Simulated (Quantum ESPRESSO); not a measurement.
# SrGaSnH (P3m1) in Quantum ESPRESSO: convergence with smearing width

Aim: find how far smearing width must go before the results for SrGaSnH settle, at LDA. This setting moves, with any that are tied to it; all else stays.

All numbers are computed with Quantum ESPRESSO 7.5; they aren't measurements. Logs are shortened: lines on timing, memory, paths and dates and some standing lists are left out, and cuts for length are marked.

**1. The crystal as given**

It takes space group P3m1 (No. 156, trigonal). Conventional cell: a = 4.483 Å, b = 4.483 Å, c = 5.191 Å, α = 90.00°, β = 90.00°, γ = 120.00°. Around Sn (site symmetry 3m) lie 3 Ga at 2.70 Å. Sr (site symmetry 3m) is surrounded by 3 H at 2.61 Å. Ga (site symmetry 3m) is surrounded by 1 H at 1.74 Å. H (site symmetry 3m) has 1 Ga at 1.74 Å as nearest neighbours.

**2. With smearing width 0.5 eV**

pw.in reads:

```
&CONTROL
  calculation = 'scf'
  prefix = 'pwscf'
  outdir = './tmp'
  pseudo_dir = './pseudo'
  tprnfor = .true.
  tstress = .true.
  disk_io = 'nowf'
/
&SYSTEM
  ibrav = 0
  nat = 4
  ntyp = 4
  ecutwfc = 45
  ecutrho = 360
  nbnd = 31
  occupations = 'smearing'
  smearing = 'fd'
  degauss = 0.03674932
/
&ELECTRONS
  conv_thr = 8d-10
  electron_maxstep = 120
  mixing_beta = 0.5
/
ATOMIC_SPECIES
Sn   118.7100 sn_lda_v1.4.uspp.F.UPF
Sr    87.6200 sr_lda_v1.uspp.F.UPF
Ga    69.7230 ga_lda_v1.4.uspp.F.UPF
H      1.0080 h_lda_v1.4.uspp.F.UPF
CELL_PARAMETERS angstrom
   4.4829000000    0.0000000000    0.0000000000
  -2.2414500000    3.8823052826    0.0000000000
   0.0000000000    0.0000000000    5.1912000000
ATOMIC_POSITIONS crystal
Sn     0.3333333333    0.6666666667    0.4521000000
Sr     0.0000000000    0.0000000000    0.0000000000
Ga     0.6666666667    0.3333333333    0.6006000000
H      0.6666666667    0.3333333333    0.9366000000
K_POINTS automatic
7 7 5 0 0 0
```

Potentials or basis: GBRV 1.5 LDA.

On the command line:

```console
$ OMP_NUM_THREADS=1 pw.x -in pw.in > pw.out
```

pw.out:

```text
This program is part of the open-source Quantum ESPRESSO suite
     for quantum simulation of materials; please cite
[... 6 lines left out ...]
     using ibrav=0 with symmetry is DISCOURAGED, use correct ibrav instead

     G-vector sticks info
     --------------------
     sticks:   dense  smooth     PW     G-vecs:    dense   smooth      PW
     Sum        1789     889    253                70403    24869    3875

     Using Slab Decomposition

     bravais-lattice index     =            0
     lattice parameter (alat)  =       8.4715  a.u.
     unit-cell volume          =     609.6956 (a.u.)^3
     number of atoms/cell      =            4
     number of atomic types    =            4
     number of electrons       =        44.00
     number of Kohn-Sham states=           31
     kinetic-energy cutoff     =      45.0000  Ry
     charge density cutoff     =     360.0000  Ry
     scf convergence threshold =      8.0E-10
     mixing beta               =       0.5000
     number of iterations used =            8  plain     mixing
     Exchange-correlation=  SLA  PZ   NOGX NOGC
                           (   1   1   0   0   0   0   0)

     celldm(1)=   8.471453  celldm(2)=   0.000000  celldm(3)=   0.000000
     celldm(4)=   0.000000  celldm(5)=   0.000000  celldm(6)=   0.000000

     crystal axes: (cart. coord. in units of alat)
               a(1) = (   1.000000   0.000000   0.000000 )
               a(2) = (  -0.500000   0.866025   0.000000 )
               a(3) = (   0.000000   0.000000   1.158000 )

     reciprocal axes: (cart. coord. in units 2 pi/alat)
               b(1) = (  1.000000  0.577350 -0.000000 )
               b(2) = (  0.000000  1.154701  0.000000 )
               b(3) = (  0.000000 -0.000000  0.863558 )

     PseudoPot. # 1 for Sn read from file:
[... 110 lines left out ...]
     Starting wfcs are   35 randomized atomic wfcs

     Self-consistent Calculation

     iteration #  1     ecut=    45.00 Ry     beta= 0.50
     Davidson diagonalization with overlap
     ethr =  1.00E-02,  avg # of iterations =  4.8

     negative rho (up, down):  6.377E-02 0.000E+00
[... 94 lines left out ...]
     iteration # 12     ecut=    45.00 Ry     beta= 0.50
     Davidson diagonalization with overlap
     ethr =  3.90E-11,  avg # of iterations =  2.2

     negative rho (up, down):  6.513E-02 0.000E+00

     End of self-consistent calculation

          k = 0.0000 0.0000 0.0000 (  3075 PWs)   bands (ev):

   -85.7184 -85.7132 -85.7132 -27.2354 -12.5686 -12.5686 -12.5032 -12.5032
   -12.4945  -9.3327  -9.2287  -9.2287  -6.5929  -6.5386  -6.5386  -6.5070
    -6.5070  -1.3814   3.5801   6.4566   7.8418   7.8418   9.0671  11.3744
    11.3744  11.7269  12.1331  12.1331  12.5357  12.5357  13.0552
[... 199 lines left out ...]
   -85.7183 -85.7136 -85.7135 -27.2295 -12.5730 -12.5611 -12.5072 -12.5041
   -12.4874  -9.3563  -9.3293  -9.2521  -6.5769  -6.5474  -6.5284  -6.5108
    -6.5041   0.3605   2.0485   4.3508   6.7016   6.7030   9.3952  11.0982
    11.7120  11.9684  13.3323  13.4216  14.3436  14.3548  14.8854

          k =-0.1429-0.4124 0.1727 (  3105 PWs)   bands (ev):

   -85.7183 -85.7135 -85.7134 -27.2302 -12.5711 -12.5629 -12.5071 -12.5037
   -12.4892  -9.3392  -9.3184  -9.2637  -6.5796  -6.5473  -6.5295  -6.5090
    -6.5050   0.0351   2.2473   5.0251   6.1391   7.3881   9.7631  10.2101
    11.1586  11.8703  12.3592  13.3972  14.2030  14.8695  15.3660

          k =-0.1429-0.4124 0.3454 (  3103 PWs)   bands (ev):

   -85.7182 -85.7135 -85.7135 -27.2300 -12.5712 -12.5630 -12.5067 -12.5042
   -12.4879  -9.3369  -9.3302  -9.2615  -6.5777  -6.5472  -6.5300  -6.5089
    -6.5049   0.1556   2.2717   4.5017   6.2357   6.9382  10.2536  11.0933
    11.2397  11.9875  12.9623  13.3782  14.2582  14.3700  15.0001

     the Fermi energy is     8.5191 ev

!    total energy              =    -645.39522271 Ry
     estimated scf accuracy    <          3.7E-10 Ry
     smearing contrib. (-TS)   =      -0.06380070 Ry
     internal energy E=F+TS    =    -645.33142201 Ry

     The total energy is F=E-TS. E is the sum of the following terms:
     one-electron contribution =    -512.88340089 Ry
     hartree contribution      =     274.41034566 Ry
     xc contribution           =    -109.01959527 Ry
     ewald contribution        =    -297.83877151 Ry

     convergence has been achieved in  12 iterations

     negative rho (up, down):  6.513E-02 0.000E+00

     Forces acting on atoms (cartesian axes, Ry/au):

     atom    1 type  1   force =     0.00000000    0.00000000    0.00381518
     atom    2 type  2   force =     0.00000000   -0.00000000   -0.00076179
     atom    3 type  3   force =     0.00000000    0.00000000   -0.00350932
     atom    4 type  4   force =     0.00000000    0.00000000    0.00045593

     Total force =     0.005259     Total SCF correction =     0.000013

     Computing stress (Cartesian axis) and pressure

     negative rho (up, down):  6.513E-02 0.000E+00
          total   stress  (Ry/bohr**3)                   (kbar)     P=      -36.58
  -0.00024760  -0.00000000   0.00000000          -36.42       -0.00        0.00
   0.00000000  -0.00024760  -0.00000000            0.00      -36.42       -0.00
   0.00000000  -0.00000000  -0.00025089            0.00       -0.00      -36.91

=------------------------------------------------------------------------------=
   JOB DONE.
=------------------------------------------------------------------------------=
```

Run time: 75 s. Hardware: 1 thread of Arm Neoverse V2, shared host; peak memory 0.33 GiB.

What came out:

* Free energy: -8781.0493 eV
* Largest force: 0.098 eV/Å

**3. With smearing width 0.3 eV**

pw.in: that of step 2 with these lines changed.

```diff
@@ -18,3 +18,3 @@
   smearing = 'fd'
-  degauss = 0.03674932
+  degauss = 0.02204959
 /
```

Potentials or basis: GBRV 1.5 LDA.

On the command line:

```console
$ OMP_NUM_THREADS=1 pw.x -in pw.in > pw.out
```

It took 75 s on 1 thread of Arm Neoverse V2, shared host; peak memory 0.33 GiB.

Results:

```
Free energy   : -8780.8218 eV
Largest force : 0.095 eV/Å
```

**4. With smearing width 0.2 eV**

pw.in: that of step 3 with these lines changed.

```diff
@@ -18,3 +18,3 @@
   smearing = 'fd'
-  degauss = 0.02204959
+  degauss = 0.01469973
 /
```

On the command line:

```console
$ OMP_NUM_THREADS=1 pw.x -in pw.in > pw.out
```

Run time: 74 s. Hardware: 1 thread of Arm Neoverse V2, shared host; peak memory 0.33 GiB.

What came out:

- Free energy: -8780.7830 eV
- Largest force: 0.087 eV/Å

**5. With smearing width 0.136 eV**

pw.in: that of step 4 with these lines changed.

```diff
@@ -18,3 +18,3 @@
   smearing = 'fd'
-  degauss = 0.01469973
+  degauss = 0.00999582
 /
```

On the command line:

```console
$ OMP_NUM_THREADS=1 pw.x -in pw.in > pw.out
```

It took 74 s on 1 thread of Arm Neoverse V2, shared host; peak memory 0.33 GiB.

Results:

* Free energy: -8780.7741 eV
* Largest force: 0.087 eV/Å

**6. With smearing width 0.1 eV**

pw.in: that of step 5 with these lines changed.

```diff
@@ -18,3 +18,3 @@
   smearing = 'fd'
-  degauss = 0.00999582
+  degauss = 0.00734986
 /
```

Potentials or basis: GBRV 1.5 LDA.

On the command line:

```console
$ OMP_NUM_THREADS=1 pw.x -in pw.in > pw.out
```

Wall time 74 s (1 thread of Arm Neoverse V2, shared host); peak memory 0.33 GiB.

It converged, with:

| Quantity | Value |
| --- | --- |
| Free energy | -8780.7721 eV |
| Largest force | 0.089 eV/Å |
| Band gap on the k mesh | 0.46 eV, indirect (least direct gap 0.57 eV) |

**7. With smearing width 0.05 eV**

pw.in: that of step 6 with these lines changed.

```diff
@@ -18,3 +18,3 @@
   smearing = 'fd'
-  degauss = 0.00734986
+  degauss = 0.00367493
 /
```

On the command line:

```console
$ OMP_NUM_THREADS=1 pw.x -in pw.in > pw.out
```

Wall time 77 s (1 thread of Arm Neoverse V2, shared host); peak memory 0.33 GiB.

Results (log left out):

- Free energy: -8780.7711 eV
- Largest force: 0.091 eV/Å
- Band gap on the k mesh: 0.45 eV, indirect (least direct gap 0.57 eV)

**8. With smearing width 0.025 eV**

pw.in: that of step 7 with these lines changed.

```diff
@@ -18,3 +18,3 @@
   smearing = 'fd'
-  degauss = 0.00367493
+  degauss = 0.00183747
 /
```

On the command line:

```console
$ OMP_NUM_THREADS=1 pw.x -in pw.in > pw.out
```

Wall time 76 s (1 thread of Arm Neoverse V2, shared host); peak memory 0.33 GiB.

It converged, with:

```
Free energy            : -8780.7711 eV
Largest force          : 0.091 eV/Å
Band gap on the k mesh : 0.45 eV, indirect (least direct gap 0.57 eV)
```

**9. With smearing width 0.01 eV**

pw.in: that of step 8 with these lines changed.

```diff
@@ -18,3 +18,3 @@
   smearing = 'fd'
-  degauss = 0.00183747
+  degauss = 0.00073499
 /
```

Potentials or basis: GBRV 1.5 LDA.

On the command line:

```console
$ OMP_NUM_THREADS=1 pw.x -in pw.in > pw.out
```

It took 76 s on 1 thread of Arm Neoverse V2, shared host; peak memory 0.33 GiB.

The run converged. Its results:

```yaml
Free_energy: -8780.7711 eV
Largest_force: 0.091 eV/Å
Band_gap_on_the_k_mesh: 0.45 eV, indirect (least direct gap 0.57 eV)
```

**10. Summary**

| smearing width | energy less the tightest run, at zero smearing (meV/atom) | largest force (eV/Å) | SCF cycles | CPU time (s) | peak memory (GiB) |
| --- | --- | --- | --- | --- | --- |
| 0.5 eV | 38.94 | 0.098 | 12 | 75 | 0.33 |
| 0.3 eV | 9.58 | 0.095 | 12 | 75 | 0.33 |
| 0.2 eV | 2.35 | 0.087 | 12 | 74 | 0.33 |
| 0.136 eV | 0.57 | 0.087 | 12 | 74 | 0.33 |
| 0.1 eV | 0.22 | 0.089 | 12 | 74 | 0.33 |
| 0.05 eV | 0.02 | 0.091 | 12 | 76 | 0.33 |
| 0.025 eV | 0.00 | 0.091 | 12 | 76 | 0.33 |
| 0.01 eV | 0.00 | 0.091 | 12 | 76 | 0.33 |

Against the tightest run, the energy stays within 1 meV/atom from 0.136 eV on; the largest force stays within 0.005 eV/Å from 0.3 eV on. The tightest run that finished is the yardstick and may itself not be fully converged.

Caveats: spin-orbit coupling is left out, which moves the levels of the heavy elements; an odd mesh through Γ misses points on the zone boundary, where band edges often lie.
